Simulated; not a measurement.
# Ag: equation of state with LDA

Ag:

```
Ag
1.0
     0.00000    2.04275    2.04275
     2.04275    0.00000    2.04275
     2.04275    2.04275    0.00000
Ag
1
Direct
  0.00000 0.00000 0.00000
```

* Program: an electronic-structure code
* Task: equation of state
* Functional: LDA
* Potentials or basis: all-electron LAPW, scalar-relativistic
* Basis error allowed: 0.001 eV/atom
* k mesh: 11 × 11 × 11
* Occupations: fermi-dirac, width 0.05 eV
* Spin: no spin polarisation

* Equilibrium volume: 15.98 Å³/atom (rough: see the caveat)
* Bulk modulus: 142 GPa (rough)

Energy against volume, from the lowest point:
```tsv
volume (Å³/atom)	energy (meV/atom)
16.025	0.00
16.366	3.92
16.707	13.27
17.048	27.31
17.389	45.37
17.730	66.87
18.071	91.28
```

All runs of the series together: 21 s on 1 thread of Arm Neoverse V2, on a shared host.

Caveat: the minimum lies near or beyond the end of the volumes run.
